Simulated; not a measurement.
AlGaAs$_{2}$ (R3m), stationary points along a deformation path

These are results of DFT PBE, scalar-relativistic, plane waves, PAW, not measurements. Cutoff 420 eV, Γ-centred 12×12×12 k-points, Gaussian smearing of 0.2 eV. No spin polarisation. Energies are free energies at this smearing, counted from the undisturbed cell; pressure is positive in compression.

Reference structure (as given, not relaxed at this level; it stands at 2.4 GPa, and it needn't be the usual structure):

```yaml
crystal:
  lattice:
    - [2.00566, 1.15797, 6.54588]
    - [-2.00566, 1.15797, 6.54588]
    - [0.00000, -2.31594, 6.54588]
  atoms:
    - { symbol: Al, position: [0.99976, 0.99976, 0.99976] }
    - { symbol: Ga, position: [0.50013, 0.50013, 0.50013] }
    - { symbol: As, position: [0.12484, 0.12484, 0.12484] }
    - { symbol: As, position: [0.62527, 0.62527, 0.62527] }
```

At fixed volume and fractional coordinates, lengths along (0.000, 0.000, 1.000) are scaled against those across it; ρ is that ratio over its starting value. V = 22.804 Å³/atom. Δσ is the stress along the axis less the mean stress across it (compression positive).

```
    ρ  ΔE (meV/atom)  Δσ (GPa) space group
0.800          444.3     46.01          R3m
0.850          223.6     31.04          R3m
0.920           55.1     14.38          R3m
0.960           12.8      6.68          R3m
1.000            0.0      0.06          R3m
1.050           16.4     -6.97          R3m
1.100           60.3    -12.83          R3m
1.200          205.1    -21.82          R3m
1.300          393.7    -27.24          R3m
```

**Question.** How does the stress give the slope of the energy, and where is the energy stationary?

**Answer.** Along the path d ln(length) is 2/3 d ln ρ on the axis and −1/3 d ln ρ across it, so dE/d ln ρ = −(2/3) V Δσ: the energy falls with ρ where Δσ is positive. Δσ vanishes or changes sign between ρ = 1.000 and 1.050, a minimum (near 1.00 by linear interpolation). Pairs of stationary points between two samples would go unseen, and could change a minimum read from distant neighbours into a maximum.

**Question.** Integrate that slope from ρ = 1 to 0.850 by the trapezoid rule.

**Answer.** With V/N in Å³ and 1 eV/Å³ = 160.2 GPa the slopes at ρ = 1.000, 0.960, 0.920, 0.850 are -5, -634, -1365, -2945 meV/atom per unit of ln ρ. The steps add 13.1 + 42.5 + 170.5 = 226.1 meV/atom, against 223.6 from the energies; the trapezoid rule misses the curvature of the slope within each step.

Forces appear on the atoms along this scan, and letting them relax would lower the energy and soften the response. The gap closes along the scan, which can put kinks into the curve.

Cost: 9 runs of about 13 core-minutes in all, on AMD EPYC (Zen 3) (shared hosts).